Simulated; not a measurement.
# MgGeP2 (I-42d): settings compared

The runs below take MgGeP2 through single point, with PBE, PBEsol.

Everything below comes from runs of the program. Logs are shortened: lines on timing, memory, paths and dates and some standing lists are left out, and cuts for length are marked.

## 1. The crystal as given

The structure is tetragonal, space group I-42d (No. 122). The conventional cell has a = 5.759 Å, b = 5.759 Å, c = 10.624 Å, α = 90.00°, β = 90.00°, γ = 90.00°. Around Ge (site symmetry -4) lie 4 P at 2.33 Å. P (site symmetry 2) has 2 Ge at 2.33 Å and 2 Mg at 2.54 Å as nearest neighbours. Around Mg (site symmetry -4) lie 4 P at 2.54 Å.

The cell comes from a database or a generator and needn't be the stable form of this composition.

## 2. Single point, PBE

Input file input.yaml:

```yaml
crystal:
  lattice:
    - [-2.8796417686, 2.8796417686, 5.3120331278]
    - [2.8796417686, -2.8796417686, 5.3120331278]
    - [2.8796417686, 2.8796417686, -5.3120331278]
  atoms:
    - { symbol: Ge, position: [0.75, 0.25, 0.5] }
    - { symbol: Ge, position: [0.0, 0.0, 0.0] }
    - { symbol: P, position: [0.65543686, 0.125, 0.03043686] }
    - { symbol: P, position: [0.09456314, 0.625, 0.96956314] }
    - { symbol: P, position: [0.375, 0.34456314, 0.46956314] }
    - { symbol: P, position: [0.875, 0.90543686, 0.53043686] }
    - { symbol: Mg, position: [0.25, 0.75, 0.5] }
    - { symbol: Mg, position: [0.5, 0.5, 0.0] }
hamiltonian:
  xc: pbe
  pseudopotentials: { kind: paw }
kpoints:
  mp_grid: { grid: [7, 7, 7] }
scf:
  occupations: { method: gaussian, width: 0.1 }
output:
  forces: true
  stress: true
  eigenvalues: true
  write_density: true
  write_potential: true
  elf: true
  volumetric_format: npy
```

Potentials or basis: built-in PAW.

Command:

```
$ dft run input.yaml --threads 4 --pin off --max-ram 11264MiB --backend cpu --events-out ev --progress --plain --runs-dir out
```

Output:

```text
Warning: RAYON_NUM_THREADS=4 ignored (pool sized by the plan → 4); use --threads N
Engine: dft, aarch64-unknown-linux-gnu
Pseudopotentials: kind: paw
Pseudopotential: Ge, paw, valence charge 14, recommended cutoff 420 eV (normal), Ge.paw
Pseudopotential: P, paw, valence charge 5, recommended cutoff 420 eV (normal), P.paw
Pseudopotential: Mg, paw, valence charge 10, recommended cutoff 420 eV (normal), Mg.paw
Functional definition: PBE
  parameter kappa = 0.804
  parameter beta = 0.06672455060314922
  exchange = pbe_x(kappa = kappa, mu = beta*pi^2/3)
  correlation = pbe_c(beta = beta)
Crystal: 8 atoms, lattice volume = 176.197 Å³
Basis set: ecut = 420 eV, 3489 PW (Γ), exchange–correlation on 90×90×90 points (8 copies of the dense FFT grid, shifted against one another)
Bands: 42, of which v1, the nominal top of the filled ones, is band 34 counted from 1 (33 counted from 0)
Symmetry: 8 space group operations
Space group: I-42d (ITA 122), of the structure as read, at distance tolerance 5.6e-5 Å
k-points: 40 of 343 (time reversal used)
Non-local potential: Ge, projectors of the file, l = 0: 2, l = 1: 2, l = 2: 3, l = 3: 1
Non-local potential: P, projectors of the file, l = 0: 2, l = 1: 2, l = 2: 2
Non-local potential: Mg, projectors of the file, l = 0: 3, l = 1: 2, l = 2: 1
PAW form: soft (Blöchl's): semilocal exchange-correlation on the pseudo side does not see the compensation charge
PAW one-centre angular grid: Ge, 590 points (default); XC on 64 Gauss nodes
PAW one-centre angular grid: P, 110 points (default); XC on 64 Gauss nodes
PAW one-centre angular grid: Mg, 110 points (default); XC on 64 Gauss nodes
Initial density: superposition of atomic densities (neutral atoms: chi_scale 0, normalization atom), corrected by the library's trained network
Initial wavefunctions: pseudopotential atomic-orbital guess
Functional: x = pbe(κ = 0.804, μ = 0.2195149727645171), c = pbe(β = 0.06672455060314922)
SCF iter   1: F=—  HF=-15462.902958 eV  |F-HF|=—  |Δ(HF+E_count)|=         —  Δρ=1.04e-3  dr2=1.61e-3  ethr=1.77e-3  ⟨swp⟩=8.1  Hψ=7677  notcnv=0
preconditioner: auto → Resta (q_TF=auto, 2.328 Å⁻¹)  ε∞=4.5  [insulator: Δε(μ)=1.470 eV  Ē_g=8.414 eV  σ=0.100 eV  W_gap=1.00  n_scr=34 (ndim 8)  ℏωp=15.8 eV  f_vac=0.003  D(μ)=0.00/eV (n_scr^D=0)  ε∞_Penn≈4.5]
SCF iter   2: F=—  HF=-15462.899043 eV  |F-HF|=—  |Δ(HF+E_count)|=   3.92e-3  Δρ=6.08e-4  dr2=5.49e-4  ethr=2.36e-6  ⟨swp⟩=3.0  Hψ=3686  notcnv=0  defer=1
SCF iter   3: F=—  HF=-15462.899143 eV  |F-HF|=—  |Δ(HF+E_count)|=   1.00e-4  Δρ=2.10e-4  dr2=6.37e-5  ethr=8.07e-7  ⟨swp⟩=2.0  Hψ=2852  notcnv=0  defer=1
SCF iter   4: F=—  HF=-15462.899164 eV  |F-HF|=—  |Δ(HF+E_count)|=   2.06e-5  Δρ=8.59e-5  dr2=9.18e-6  ethr=9.37e-8  ⟨swp⟩=2.0  Hψ=2612  notcnv=0  defer=1
SCF iter   5: F=—  HF=-15462.899164 eV  |F-HF|=—  |Δ(HF+E_count)|=   1.61e-7  Δρ=4.33e-5  dr2=2.55e-6  ethr=1.35e-8  ⟨swp⟩=2.0  Hψ=2921  notcnv=0  defer=1
SCF iter   6: F=—  HF=-15462.899165 eV  |F-HF|=—  |Δ(HF+E_count)|=   1.24e-6  Δρ=9.66e-6  dr2=1.32e-7  ethr=3.75e-9  ⟨swp⟩=2.0  Hψ=2932  notcnv=0  defer=1
SCF iter   7: F=-15462.899165 eV  HF=-15462.899165 eV  |F-HF|=5.88e-10  |Δ(HF+E_count)|=   5.41e-8  Δρ=3.91e-6  dr2=1.46e-8  ethr=1.47e-10  ⟨swp⟩=14.9  Hψ=12731  notcnv=0
SCF 1 converged in 7 iterations: F = -15462.899165 eV  dr2 = 1.46e-8
SCF converged after 7 iterations
Free energy (F): -15462.899165 eV
Harris-Foulkes:  -15462.899165 eV  (|F-HF|=5.88e-10)
Internal energy: -15462.899165 eV  (E = F + TS)
E sigma→0 (E₀):  -15462.899165 eV
Fermi energy:    6.484997 eV
--- Per-component energies (eV) ---
  E_band       = -1052.365472
  E_kinetic    = 654.898099
  E_local      = -9161.179398  (includes V_loc(G=0)·N_el)
  E_nonlocal   = 1166.890730
  E_hartree    = 3724.493905
  E_xc         = -454.937980
  E_vxc        = -446.819708  (∫ρ·V_xc dr)
  E_paw        = -6904.134352  (= ΣΔE_a)
  E_vpaw       = -715.150532  (= ΣTr[D̂ρ^β])
  E_aug_tail   = 0.000672  (compensation charges beyond the density's cutoff)
  E_ewald      = -4488.930842
  E_smearing   = -0.000000  (= −TS)
  E_closure    = -0.000000  (closes the sum)
  Σ components = -15462.899165   (vs F -15462.899165, Δ=0.00e0)
--- Forces (eV/Å), atoms counted from 1 ---
  atom   1  Ge    -0.00000000     0.00000000     0.00000000
  atom   2  Ge    -0.00000000    -0.00000000    -0.00000000
  atom   3  P      0.00000000    -0.16054842     0.00000000
  atom   4  P     -0.00000000     0.16054842    -0.00000000
  atom   5  P      0.16054842    -0.00000000    -0.00000000
  atom   6  P     -0.16054842     0.00000000    -0.00000000
  atom   7  Mg    -0.00000000    -0.00000000     0.00000000
  atom   8  Mg    -0.00000000     0.00000000     0.00000000
  max |Σ_I F_I| component: 9.97e-18 eV/Å
--- Stress (GPa, compression-positive) ---
        1.865289      -0.000000       0.000000
        0.000000       1.865289      -0.000000
        0.000000      -0.000000       1.692607
  P = ⅓ Tr σ = 1.8077 GPa (18.077 kbar)
--- Band table (eV; the first three rows and the last of 40) ---
  k-point 0: bands = ["-69.1265", "-69.1264", "-35.9079", "-35.9066", "-35.8688", "-35.8688", "-35.8681", "-35.8681", "-18.7276", "-18.7274", "-18.7274", "-18.7221", "-18.7183", "-18.7183", "-18.6949", "-18.6917", "-18.6911", "-18.6883", "-6.7111", "-3.7028", "-3.7028", "-3.6016", "-3.2271", "0.2470", "1.8162", "1.8162", "2.1249", "2.6088", "2.8578", "3.9214", "3.9214", "5.5381", "5.5381", "5.7469", "7.2249", "7.5443", "7.9178", "9.4054", "9.4054", "9.5506", "10.6487", "10.6487"]
  k-point 1: bands = ["-69.1265", "-69.1264", "-35.9078", "-35.9066", "-35.8688", "-35.8688", "-35.8682", "-35.8682", "-18.7278", "-18.7272", "-18.7267", "-18.7222", "-18.7187", "-18.7186", "-18.6947", "-18.6918", "-18.6909", "-18.6884", "-6.6048", "-4.2005", "-3.7995", "-3.6289", "-2.7088", "0.1066", "1.7446", "1.9304", "2.4665", "2.4934", "3.0971", "3.9065", "4.0240", "4.7508", "5.3966", "5.4774", "7.5556", "8.0167", "8.5279", "9.3964", "9.4457", "9.7984", "10.4234", "10.5315"]
  k-point 2: bands = ["-69.1265", "-69.1265", "-35.9076", "-35.9068", "-35.8687", "-35.8687", "-35.8683", "-35.8683", "-18.7276", "-18.7270", "-18.7253", "-18.7223", "-18.7197", "-18.7195", "-18.6941", "-18.6921", "-18.6905", "-18.6888", "-6.3051", "-4.8091", "-3.9694", "-3.7438", "-2.0260", "-0.2850", "1.8126", "1.9276", "2.3131", "3.0911", "3.4675", "3.8264", "4.2628", "4.6536", "4.7868", "5.3268", "7.8775", "8.0088", "9.1695", "9.6994", "9.7430", "9.7588", "10.3457", "11.2019"]
  k-point 39: bands = ["-69.1265", "-69.1265", "-35.9073", "-35.9072", "-35.8689", "-35.8689", "-35.8680", "-35.8680", "-18.7286", "-18.7283", "-18.7248", "-18.7247", "-18.7174", "-18.7170", "-18.6941", "-18.6940", "-18.6890", "-18.6889", "-5.8166", "-5.7436", "-3.8843", "-3.7560", "-1.0023", "-0.7428", "2.3410", "2.4268", "2.6744", "3.0156", "3.4164", "3.7666", "3.8761", "4.2832", "4.8370", "5.0782", "7.2418", "7.5865", "7.8780", "8.0226", "9.4788", "9.4820", "10.2369", "10.2762"]
```

It took 8.8 s on 4 threads of Arm Neoverse V2, shared host; peak memory 0.61 GiB.

Results:

- Free energy: -15462.8992 eV
- Pressure: 1.8 GPa
- Largest force: 0.161 eV/Å
- Band gap on the k mesh: 1.48 eV, direct

Forces in eV/Å, atoms in the order of the input:
```
Ge   0.000  0.000  0.000
Ge   0.000  0.000  0.000
P    0.000 -0.161  0.000
P    0.000  0.161  0.000
P    0.161  0.000  0.000
P   -0.161  0.000  0.000
Mg   0.000  0.000  0.000
Mg   0.000  0.000  0.000
```

Caveat: odd divisions of the mesh miss points on the zone boundary, where band edges often lie, so the gap on the mesh can be too wide. Expect the measured gap to be larger: semilocal functionals such as PBE lack the derivative discontinuity.

## 3. Single point, PBEsol

Edit input.yaml of step 2 so:

```diff
@@ -15,3 +15,3 @@
 hamiltonian:
-  xc: pbe
+  xc: pbesol
   pseudopotentials: { kind: paw }
@@ -20,3 +20,3 @@
 scf:
-  occupations: { method: gaussian, width: 0.1 }
+  occupations: { method: gaussian, width: 0.02 }
 output:
@@ -25,5 +25 @@
   eigenvalues: true
-  write_density: true
-  write_potential: true
-  elf: true
-  volumetric_format: npy
```

Potentials or basis: built-in PAW.

Command:

```
$ dft run input.yaml --threads 4 --pin off --max-ram 11264MiB --backend cpu --events-out ev --progress --plain --runs-dir out
```

Output:

```text
Warning: RAYON_NUM_THREADS=4 ignored (pool sized by the plan → 4); use --threads N
[... 75 lines left out ...]
--- Band table (eV; the first three rows and the last of 40) ---
  k-point 0: bands = ["-68.8460", "-68.8460", "-35.8150", "-35.8137", "-35.7780", "-35.7780", "-35.7773", "-35.7773", "-18.8092", "-18.8089", "-18.8089", "-18.8037", "-18.7998", "-18.7998", "-18.7762", "-18.7729", "-18.7721", "-18.7693", "-6.8102", "-3.7705", "-3.7705", "-3.6696", "-3.3430", "0.1454", "1.6961", "1.6961", "2.0044", "2.4886", "2.7529", "3.8234", "3.8234", "5.4644", "5.4644", "5.6731", "7.0187", "7.3988", "7.7525", "9.2703", "9.2703", "9.3979", "10.4731"]
  k-point 1: bands = ["-68.8460", "-68.8460", "-35.8149", "-35.8137", "-35.7780", "-35.7780", "-35.7773", "-35.7773", "-18.8094", "-18.8087", "-18.8082", "-18.8038", "-18.8002", "-18.8001", "-18.7759", "-18.7730", "-18.7720", "-18.7694", "-6.7034", "-4.2852", "-3.8691", "-3.6975", "-2.8086", "0.0005", "1.6211", "1.8118", "2.3496", "2.3830", "2.9944", "3.8001", "3.9306", "4.6554", "5.3131", "5.4032", "7.3604", "7.8944", "8.3739", "9.2603", "9.2873", "9.6406", "10.2646"]
  k-point 2: bands = ["-68.8460", "-68.8460", "-35.8148", "-35.8139", "-35.7779", "-35.7779", "-35.7774", "-35.7774", "-18.8092", "-18.8085", "-18.8068", "-18.8038", "-18.8012", "-18.8010", "-18.7753", "-18.7733", "-18.7716", "-18.7698", "-6.4022", "-4.8983", "-4.0419", "-3.8138", "-2.1246", "-0.3961", "1.6892", "1.8056", "2.2044", "2.9913", "3.3690", "3.7293", "4.1671", "4.5500", "4.6983", "5.2501", "7.7059", "7.8872", "9.0255", "9.5409", "9.5760", "9.6061", "10.1978"]
  k-point 39: bands = ["-68.8460", "-68.8460", "-35.8144", "-35.8143", "-35.7781", "-35.7781", "-35.7772", "-35.7772", "-18.8101", "-18.8098", "-18.8064", "-18.8063", "-18.7989", "-18.7985", "-18.7753", "-18.7752", "-18.7700", "-18.7699", "-5.9123", "-5.8391", "-3.9572", "-3.8261", "-1.1021", "-0.8404", "2.2312", "2.3207", "2.5627", "2.9136", "3.3127", "3.6676", "3.7819", "4.1896", "4.7520", "4.9976", "7.0625", "7.4223", "7.6906", "7.8341", "9.3204", "9.3219", "10.0784"]
```

Run time: 5.8 s. Hardware: 4 threads of Arm Neoverse V2, shared host; peak memory 0.6 GiB.

What came out:

```yaml
Free_energy: -15293.6176 eV
Pressure: -0.2 GPa
Largest_force: 0.027 eV/Å
Band_gap_on_the_k_mesh: 1.35 eV, direct
```

Forces in eV/Å, atoms in the order of the input:
```
Ge   0.000  0.000  0.000
Ge   0.000  0.000  0.000
P    0.000 -0.027  0.000
P    0.000  0.027  0.000
P    0.027  0.000  0.000
P   -0.027  0.000  0.000
Mg   0.000  0.000  0.000
Mg   0.000  0.000  0.000
```

Caveat: odd divisions of the mesh miss points on the zone boundary, where band edges often lie, so the gap on the mesh can be too wide; the PAW data sets come from PBE, with cores solved anew for the run's functional, which leaves a small shift of forces and pressure.
